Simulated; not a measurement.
## Does InGaP2 in P-4m2 form from GaP and InP?

Plane-wave DFT with scalar-relativistic PAW potentials, cutoff 500 eV, Γ-centred meshes chosen by cell and gap, Gaussian smearing with energies taken to zero width. Every cell was relaxed (cell and atoms) in a run of its own, within the symmetry of its start. Functional: r2SCAN.

The ternary relaxed to P-4m2, 4 atoms in the computed cell, a = 4.003 Å, c = 5.718 Å; sites (symmetry × multiplicity) In -4m2 × 1, Ga -4m2 × 1, P 2mm. × 2.

Total energies hold large constants for each element; a whole number of eV per atom of each element is taken off below, which cancels in a balanced reaction.

```tsv
compound	lowest structure computed	structures tried	V (Å³/atom)	gap on mesh (eV)	E (eV per formula unit, common shift removed)
InGaP2	P-4m2	2	22.90	1.36	-2.1084
GaP	F-43m	3	20.25	1.90	-1.4829
InP	F-43m	5	25.77	1.03	-0.7380
```

**Question.** Balance the reaction and work out its energy at 0 K.

**Answer.** The balance is GaP + InP → InGaP2. ΔE = 0.112 eV per formula unit, 28 meV/atom, and the volume changes by -0.5 %. This form of the ternary lies above these binaries, so at 0 K it is at best metastable, by at least this much: a few tens of meV per atom are within reach of entropy at synthesis temperatures (k_BT is 86 meV at 1000 K), though mixing entropy favours a disordered solid solution, not this ordered cell. Against the elements it is bound by 0.42 eV/atom, 15 times the size of this reaction energy: the binaries together are bound more strongly still, and stability is decided by the small difference. A lower form of a binary that wasn't tried would raise the value, and a lower form of the ternary would lower it.

Time and hardware: 6 timed runs behind this took 3.8 s to 2.1 min of wall time each (median 33 s), on 1 to 8 threads of various Arm Neoverse and Intel Xeon processors (where recorded). Launch command of the longest: `dft run input.yaml --threads 1 --pin off --max-ram 2560MiB --backend cpu --events-out ev --progress --plain --runs-dir out`. Some hosts were shared with other jobs. The program was a development build.
